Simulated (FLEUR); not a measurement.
# Ti3Si (Fm-3m) in FLEUR: notebook, part 2 of 2

FLEUR MaX-R8.1 (later development tree).

### Step 3. Equation of state, r2SCAN, 14.61 Å³/atom (volume scaled by 0.94)

Changes to inp.xml since step 2:

```diff
@@ -6,3 +6,3 @@
    <calculationSetup>
-      <cutoffs Kmax="4.12" Gmax="12.8" GmaxXC="12.8" numbands="0"/>
+      <cutoffs Kmax="4.24" Gmax="13.2" GmaxXC="13.2" numbands="0"/>
       <scfLoop itmax="80" minDistance="0.0001" maxIterBroyd="30" imix="Anderson" alpha="0.05" precondParam="0.0" spinf="2.0" sdNocoIR="T"/>
@@ -27,3 +27,3 @@
       <xi:include xmlns:xi="http://www.w3.org/2001/XInclude" href="sym.xml"> </xi:include>
-      <bulkLattice scale="1.0">
+      <bulkLattice scale="0.9795861087">
          <bravaisMatrix>
@@ -37,3 +37,3 @@
       <species name="Titanium (Ti)" element="Ti" atomicNumber="22">
-         <mtSphere radius="2.38" gridPoints="787" logIncrement="0.015"/>
+         <mtSphere radius="2.31" gridPoints="787" logIncrement="0.015"/>
          <atomicCutoffs lmax="10" lnonsphr="10"/>
@@ -53,3 +53,3 @@
       <species name="Silicon (Si)" element="Si" atomicNumber="14">
-         <mtSphere radius="2.38" gridPoints="787" logIncrement="0.015"/>
+         <mtSphere radius="2.31" gridPoints="787" logIncrement="0.015"/>
          <atomicCutoffs lmax="10" lnonsphr="10"/>
```

Potentials or basis: all-electron, FLAPW.

Started as:

```bash
> inpgen -f crystal.txt -profile fastHighL
> # inp.xml edited to the form shown
> fleur_MPI
```

The program printed:

```text
Welcome to FLEUR        (www.flapw.de)
      MaX-Release 8.1          (www.max-centre.eu)
 func_ids         498         497         498         497
 MetaGGA potential functional detected - V_tau will be computed
 Auxiliary Potential for radial basis: exchange=         117  correlation=         130
The functional 'Re-regularized SCAN exchange by Furness et al' is an exchange functional, it belongs to the 'MGGA' family and is defined in the reference(s):
[1] J. W. Furness, A. D. Kaplan, J. Ning, J. P. Perdew, and J. Sun.,  J. Phys. Chem. Lett. 11, 8208-8215 (2020)
[2] J. W. Furness, A. D. Kaplan, J. Ning, J. P. Perdew, and J. Sun.,  J. Phys. Chem. Lett. 11, 9248-9248 (2020)
The functional 'Re-regularized SCAN correlation by Furness et al' is a correlation functional, it belongs to the 'MGGA' family and is defined in the reference(s):
[1] J. W. Furness, A. D. Kaplan, J. Ning, J. P. Perdew, and J. Sun.,  J. Phys. Chem. Lett. 11, 8208-8215 (2020)
[2] J. W. Furness, A. D. Kaplan, J. Ning, J. P. Perdew, and J. Sun.,  J. Phys. Chem. Lett. 11, 9248-9248 (2020)
 Using same functional for VXC and EXC

 ========== k-point set info ==========
 Selected k-point list: default-1
 k-point list type: mesh
 7 x 7 x 7
 Number of k points: 20

 ------------Calculation Setup---------------------------
 Number of MPI-tasks      :            1
 Number of PE/node        :            1
 Number of OMP-threads    :            1
 Most efficient MPI parallelization for:
           1           2           4           5          10          20
 Additional eigenvalue parallelization possible
 Number of basis functions:          671
 Approximate size of matrices (H+S) per k-point:         0.007 GB
 --------------------------------------------------------
The functional 'Hammer, Hansen, and Norskov' is an exchange functional, it belongs to the 'GGA' family and is defined in the reference(s):
[1] B. Hammer, L. B. Hansen, and J. K. Nørskov.,  Phys. Rev. B 59, 7413 (1999)
The functional 'Perdew, Burke & Ernzerhof' is a correlation functional, it belongs to the 'GGA' family and is defined in the reference(s):
[1] J. P. Perdew, K. Burke, and M. Ernzerhof.,  Phys. Rev. Lett. 77, 3865 (1996)
[2] J. P. Perdew, K. Burke, and M. Ernzerhof.,  Phys. Rev. Lett. 78, 1396 (1997)
 Using same functional for VXC and EXC
 Using auxiliary GGA potential for the first iteration of MetaGGA calculation.
 Reset of history
 Reset of history
 Iteration:     1   Distance:      18.08440222 me/bohr^3
The functional 'Hammer, Hansen, and Norskov' is an exchange functional, it belongs to the 'GGA' family and is defined in the reference(s):
[1] B. Hammer, L. B. Hansen, and J. K. Nørskov.,  Phys. Rev. B 59, 7413 (1999)
The functional 'Perdew, Burke & Ernzerhof' is a correlation functional, it belongs to the 'GGA' family and is defined in the reference(s):
[1] J. P. Perdew, K. Burke, and M. Ernzerhof.,  Phys. Rev. Lett. 77, 3865 (1996)
[2] J. P. Perdew, K. Burke, and M. Ernzerhof.,  Phys. Rev. Lett. 78, 1396 (1997)
 Using same functional for VXC and EXC
 Iteration:     2   Distance:      17.07181341 me/bohr^3
The functional 'Hammer, Hansen, and Norskov' is an exchange functional, it belongs to the 'GGA' family and is defined in the reference(s):
[1] B. Hammer, L. B. Hansen, and J. K. Nørskov.,  Phys. Rev. B 59, 7413 (1999)
The functional 'Perdew, Burke & Ernzerhof' is a correlation functional, it belongs to the 'GGA' family and is defined in the reference(s):
[1] J. P. Perdew, K. Burke, and M. Ernzerhof.,  Phys. Rev. Lett. 77, 3865 (1996)
[2] J. P. Perdew, K. Burke, and M. Ernzerhof.,  Phys. Rev. Lett. 78, 1396 (1997)
 Using same functional for VXC and EXC
 Iteration:     3   Distance:      16.08306271 me/bohr^3
The functional 'Hammer, Hansen, and Norskov' is an exchange functional, it belongs to the 'GGA' family and is defined in the reference(s):
[1] B. Hammer, L. B. Hansen, and J. K. Nørskov.,  Phys. Rev. B 59, 7413 (1999)
The functional 'Perdew, Burke & Ernzerhof' is a correlation functional, it belongs to the 'GGA' family and is defined in the reference(s):
[1] J. P. Perdew, K. Burke, and M. Ernzerhof.,  Phys. Rev. Lett. 77, 3865 (1996)
[2] J. P. Perdew, K. Burke, and M. Ernzerhof.,  Phys. Rev. Lett. 78, 1396 (1997)
 Using same functional for VXC and EXC
 Iteration:     4   Distance:       7.96934294 me/bohr^3
The functional 'Hammer, Hansen, and Norskov' is an exchange functional, it belongs to the 'GGA' family and is defined in the reference(s):
[1] B. Hammer, L. B. Hansen, and J. K. Nørskov.,  Phys. Rev. B 59, 7413 (1999)
The functional 'Perdew, Burke & Ernzerhof' is a correlation functional, it belongs to the 'GGA' family and is defined in the reference(s):
[1] J. P. Perdew, K. Burke, and M. Ernzerhof.,  Phys. Rev. Lett. 77, 3865 (1996)
[2] J. P. Perdew, K. Burke, and M. Ernzerhof.,  Phys. Rev. Lett. 78, 1396 (1997)
 Using same functional for VXC and EXC
 Iteration:     5   Distance:       4.25579886 me/bohr^3
The functional 'Hammer, Hansen, and Norskov' is an exchange functional, it belongs to the 'GGA' family and is defined in the reference(s):
[1] B. Hammer, L. B. Hansen, and J. K. Nørskov.,  Phys. Rev. B 59, 7413 (1999)
The functional 'Perdew, Burke & Ernzerhof' is a correlation functional, it belongs to the 'GGA' family and is defined in the reference(s):
[1] J. P. Perdew, K. Burke, and M. Ernzerhof.,  Phys. Rev. Lett. 77, 3865 (1996)
[2] J. P. Perdew, K. Burke, and M. Ernzerhof.,  Phys. Rev. Lett. 78, 1396 (1997)
 Using same functional for VXC and EXC
 Iteration:     6   Distance:       6.06816114 me/bohr^3
The functional 'Hammer, Hansen, and Norskov' is an exchange functional, it belongs to the 'GGA' family and is defined in the reference(s):
[1] B. Hammer, L. B. Hansen, and J. K. Nørskov.,  Phys. Rev. B 59, 7413 (1999)
The functional 'Perdew, Burke & Ernzerhof' is a correlation functional, it belongs to the 'GGA' family and is defined in the reference(s):
[1] J. P. Perdew, K. Burke, and M. Ernzerhof.,  Phys. Rev. Lett. 77, 3865 (1996)
[2] J. P. Perdew, K. Burke, and M. Ernzerhof.,  Phys. Rev. Lett. 78, 1396 (1997)
 Using same functional for VXC and EXC
 Iteration:     7   Distance:       0.64362619 me/bohr^3
The functional 'Hammer, Hansen, and Norskov' is an exchange functional, it belongs to the 'GGA' family and is defined in the reference(s):
[1] B. Hammer, L. B. Hansen, and J. K. Nørskov.,  Phys. Rev. B 59, 7413 (1999)
The functional 'Perdew, Burke & Ernzerhof' is a correlation functional, it belongs to the 'GGA' family and is defined in the reference(s):
[1] J. P. Perdew, K. Burke, and M. Ernzerhof.,  Phys. Rev. Lett. 77, 3865 (1996)
[2] J. P. Perdew, K. Burke, and M. Ernzerhof.,  Phys. Rev. Lett. 78, 1396 (1997)
 Using same functional for VXC and EXC
 Iteration:     8   Distance:       0.75342240 me/bohr^3
The functional 'Hammer, Hansen, and Norskov' is an exchange functional, it belongs to the 'GGA' family and is defined in the reference(s):
[1] B. Hammer, L. B. Hansen, and J. K. Nørskov.,  Phys. Rev. B 59, 7413 (1999)
The functional 'Perdew, Burke & Ernzerhof' is a correlation functional, it belongs to the 'GGA' family and is defined in the reference(s):
[1] J. P. Perdew, K. Burke, and M. Ernzerhof.,  Phys. Rev. Lett. 77, 3865 (1996)
[2] J. P. Perdew, K. Burke, and M. Ernzerhof.,  Phys. Rev. Lett. 78, 1396 (1997)
 Using same functional for VXC and EXC
 Iteration:     9   Distance:       0.31214328 me/bohr^3
[... 22 lines left out ...]
[1] B. Hammer, L. B. Hansen, and J. K. Nørskov.,  Phys. Rev. B 59, 7413 (1999)
The functional 'Perdew, Burke & Ernzerhof' is a correlation functional, it belongs to the 'GGA' family and is defined in the reference(s):
[1] J. P. Perdew, K. Burke, and M. Ernzerhof.,  Phys. Rev. Lett. 77, 3865 (1996)
[2] J. P. Perdew, K. Burke, and M. Ernzerhof.,  Phys. Rev. Lett. 78, 1396 (1997)
 Using same functional for VXC and EXC
 Iteration:    13   Distance:       0.01206693 me/bohr^3
The functional 'Hammer, Hansen, and Norskov' is an exchange functional, it belongs to the 'GGA' family and is defined in the reference(s):
[1] B. Hammer, L. B. Hansen, and J. K. Nørskov.,  Phys. Rev. B 59, 7413 (1999)
The functional 'Perdew, Burke & Ernzerhof' is a correlation functional, it belongs to the 'GGA' family and is defined in the reference(s):
[1] J. P. Perdew, K. Burke, and M. Ernzerhof.,  Phys. Rev. Lett. 77, 3865 (1996)
[2] J. P. Perdew, K. Burke, and M. Ernzerhof.,  Phys. Rev. Lett. 78, 1396 (1997)
 Using same functional for VXC and EXC
 Iteration:    14   Distance:       0.00220438 me/bohr^3
The functional 'Hammer, Hansen, and Norskov' is an exchange functional, it belongs to the 'GGA' family and is defined in the reference(s):
[1] B. Hammer, L. B. Hansen, and J. K. Nørskov.,  Phys. Rev. B 59, 7413 (1999)
The functional 'Perdew, Burke & Ernzerhof' is a correlation functional, it belongs to the 'GGA' family and is defined in the reference(s):
[1] J. P. Perdew, K. Burke, and M. Ernzerhof.,  Phys. Rev. Lett. 77, 3865 (1996)
[2] J. P. Perdew, K. Burke, and M. Ernzerhof.,  Phys. Rev. Lett. 78, 1396 (1997)
 Using same functional for VXC and EXC
 Iteration:    15   Distance:       0.00179004 me/bohr^3
The functional 'Hammer, Hansen, and Norskov' is an exchange functional, it belongs to the 'GGA' family and is defined in the reference(s):
[1] B. Hammer, L. B. Hansen, and J. K. Nørskov.,  Phys. Rev. B 59, 7413 (1999)
The functional 'Perdew, Burke & Ernzerhof' is a correlation functional, it belongs to the 'GGA' family and is defined in the reference(s):
[1] J. P. Perdew, K. Burke, and M. Ernzerhof.,  Phys. Rev. Lett. 77, 3865 (1996)
[2] J. P. Perdew, K. Burke, and M. Ernzerhof.,  Phys. Rev. Lett. 78, 1396 (1997)
 Using same functional for VXC and EXC
 Iteration:    16   Distance:       0.00062258 me/bohr^3
The functional 'Hammer, Hansen, and Norskov' is an exchange functional, it belongs to the 'GGA' family and is defined in the reference(s):
[1] B. Hammer, L. B. Hansen, and J. K. Nørskov.,  Phys. Rev. B 59, 7413 (1999)
The functional 'Perdew, Burke & Ernzerhof' is a correlation functional, it belongs to the 'GGA' family and is defined in the reference(s):
[1] J. P. Perdew, K. Burke, and M. Ernzerhof.,  Phys. Rev. Lett. 77, 3865 (1996)
[2] J. P. Perdew, K. Burke, and M. Ernzerhof.,  Phys. Rev. Lett. 78, 1396 (1997)
 Using same functional for VXC and EXC
 Iteration:    17   Distance:       0.00011658 me/bohr^3
The functional 'Hammer, Hansen, and Norskov' is an exchange functional, it belongs to the 'GGA' family and is defined in the reference(s):
[1] B. Hammer, L. B. Hansen, and J. K. Nørskov.,  Phys. Rev. B 59, 7413 (1999)
The functional 'Perdew, Burke & Ernzerhof' is a correlation functional, it belongs to the 'GGA' family and is defined in the reference(s):
[1] J. P. Perdew, K. Burke, and M. Ernzerhof.,  Phys. Rev. Lett. 77, 3865 (1996)
[2] J. P. Perdew, K. Burke, and M. Ernzerhof.,  Phys. Rev. Lett. 78, 1396 (1997)
 Using same functional for VXC and EXC
 Iteration:    18   Distance:       0.00003427 me/bohr^3

 ********************************************************************
 Run finished successfully
 Stop message:
   all done
 ********************************************************************
```

Wall time 94 s (1 thread of Arm Neoverse V2, shared host); peak memory 0.09 GiB.

Results:

* Free energy: -77608.9915 eV
* Band gap on the k mesh: none (metal or under the smearing width)
* Valence electrons inside the program's atomic spheres: Ti 10.39, 10.29; Si 10.59 (radii Ti 2.31, Si 2.31 bohr)

Caveat: the meta-GGA is that of a development version, with a GGA for the radial functions and cores and without core tails.

### Step 4. Equation of state, r2SCAN, 14.92 Å³/atom (volume scaled by 0.96)

Changes to inp.xml since step 3:

```diff
@@ -27,3 +27,3 @@
       <xi:include xmlns:xi="http://www.w3.org/2001/XInclude" href="sym.xml"> </xi:include>
-      <bulkLattice scale="0.9795861087">
+      <bulkLattice scale="0.9864848297">
          <bravaisMatrix>
```

Started as:

```bash
> inpgen -f crystal.txt -profile fastHighL
> # inp.xml edited to the form shown
> fleur_MPI
```

It took 90 s on 1 thread of Arm Neoverse V2, shared host; peak memory 0.09 GiB.

The run converged. Its results:

```
Free energy                                           : -77609.0350 eV
Band gap on the k mesh                                : none (metal or under the smearing width)
Valence electrons inside the program's atomic spheres : Ti 10.37, 10.26; Si 10.56 (radii Ti 2.31, Si 2.31 bohr)
```

Caveat: the meta-GGA is that of a development version, with a GGA for the radial functions and cores and without core tails.

### Step 5. Equation of state, r2SCAN, 15.54 Å³/atom

Changes to inp.xml since step 4:

```diff
@@ -27,3 +27,3 @@
       <xi:include xmlns:xi="http://www.w3.org/2001/XInclude" href="sym.xml"> </xi:include>
-      <bulkLattice scale="0.9864848297">
+      <bulkLattice scale="1.0000000000">
          <bravaisMatrix>
```

Started as:

```bash
> inpgen -f crystal.txt -profile fastHighL
> # inp.xml edited to the form shown
> fleur_MPI
```

Run time: 95 s. Hardware: 1 thread of Arm Neoverse V2, shared host; peak memory 0.09 GiB.

It converged, with:

```
Free energy                                           : -77609.0492 eV
Band gap on the k mesh                                : none (metal or under the smearing width)
Valence electrons inside the program's atomic spheres : Ti 10.31, 10.21; Si 10.50 (radii Ti 2.31, Si 2.31 bohr)
```

Caveat: the meta-GGA is that of a development version, with a GGA for the radial functions and cores and without core tails.

### Step 6. Equation of state, r2SCAN, 16.17 Å³/atom (volume scaled by 1.04)

Changes to inp.xml since step 5:

```diff
@@ -27,3 +27,3 @@
       <xi:include xmlns:xi="http://www.w3.org/2001/XInclude" href="sym.xml"> </xi:include>
-      <bulkLattice scale="1.0000000000">
+      <bulkLattice scale="1.0131594038">
          <bravaisMatrix>
```

Potentials or basis: all-electron, FLAPW.

Started as:

```bash
> inpgen -f crystal.txt -profile fastHighL
> # inp.xml edited to the form shown
> fleur_MPI
```

It took 100 s on 1 thread of Arm Neoverse V2, shared host; peak memory 0.09 GiB.

It converged, with:

- Free energy: -77608.9808 eV
- Band gap on the k mesh: none (metal or under the smearing width)
- Valence electrons inside the program's atomic spheres: Ti 10.27, 10.16; Si 10.45 (radii Ti 2.31, Si 2.31 bohr)

Caveat: the meta-GGA is that of a development version, with a GGA for the radial functions and cores and without core tails.

### Step 7. Equation of state, r2SCAN, 16.48 Å³/atom (volume scaled by 1.06)

Changes to inp.xml since step 6:

```diff
@@ -27,3 +27,3 @@
       <xi:include xmlns:xi="http://www.w3.org/2001/XInclude" href="sym.xml"> </xi:include>
-      <bulkLattice scale="1.0131594038">
+      <bulkLattice scale="1.0196128224">
          <bravaisMatrix>
```

Started as:

```bash
> inpgen -f crystal.txt -profile fastHighL
> # inp.xml edited to the form shown
> fleur_MPI
```

Wall time 1.9 min (1 thread of Arm Neoverse V2, shared host); peak memory 0.1 GiB.

It converged, with:

```
Free energy                                           : -77608.9210 eV
Band gap on the k mesh                                : none (metal or under the smearing width)
Valence electrons inside the program's atomic spheres : Ti 10.25, 10.14; Si 10.42 (radii Ti 2.31, Si 2.31 bohr)
```

Caveat: the meta-GGA is that of a development version, with a GGA for the radial functions and cores and without core tails.

### Step 8. Equation of state, r2SCAN

Potentials or basis: all-electron, FLAPW.

This step only gathers the single runs of the series.

What came out:

```
Equilibrium volume : 15.33 Å³/atom
Bulk modulus       : 140 GPa
```

Energy against volume, from the lowest point:
```tsv
volume (Å³/atom)	energy (meV/atom)
14.611	14.42
14.922	3.54
15.544	0.00
16.166	17.08
16.477	32.05
```

Caveat: the meta-GGA is that of a development version, with a GGA for the radial functions and cores and without core tails.
